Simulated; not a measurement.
**NbNO, one structure, two calculations**

Cell: a COD entry whose atoms were relaxed with PBE, the cell held.

Space group P2_1/c (No. 14); a = 4.9700, b = 5.0330, c = 5.1930 Å, β = 100.23°.

```csv
site,Wyckoff,site symmetry,x,y,z
Nb,4e,1,0.2940,0.0487,0.2190
N,4e,1,0.4413,0.7546,0.4769
O,4e,1,0.0612,0.3231,0.3478
```

One atom of each set is listed.

First run. The numbers come from a DFT calculation (PBE, plane waves and PAW, scalar-relativistic, 420 eV cutoff, Γ-centred 4×4×4 k-points, Fermi–Dirac smearing 0.02 eV).

```json
{"site": "Nb", "V_zz (10²¹ V/m²)": "-5.04", "η": "0.85"}
{"site": "N", "V_zz (10²¹ V/m²)": "1.13", "η": "0.50"}
{"site": "O", "V_zz (10²¹ V/m²)": "-2.69", "η": "0.88"}
```

Second run. The same atoms and settings, except that the functional is r2SCAN and the cutoff is 500 eV.

(1) Given the first result, estimate the second.

## Answers

(1) 

| site | V_zz | η | change of V_zz |
| --- | --- | --- | --- |
| Nb | -4.95 | 0.88 | +0.09 |
| N | 1.09 | 0.54 | -0.04 |
| O | -2.84 | 0.92 | -0.15 |

The largest change of V_zz is on O, from -2.69 to -2.84. In per cent, |V_zz| changes by -2 on Nb, -3 on N, +6 on O (all sites that start above 0.5).

Without spin–orbit coupling (the program notes it for Nb) the gradients can shift by some per cent, and by up to a factor of two, as the program warns.
For the first run: At this cell the PBE pressure is 5 GPa, so with PBE the cell would grow if it were relaxed.

Cost: of two timed runs behind this (inputs of 12 atoms), the shorter took 45 s of wall time and the longer 58 s, on one thread of Arm Neoverse V1. Launch command: `dft run input.yaml --threads 1 --pin off --max-ram 2560MiB --backend cpu --events-out ev --progress --plain --runs-dir out`. The hosts were shared, and the program was a development build.
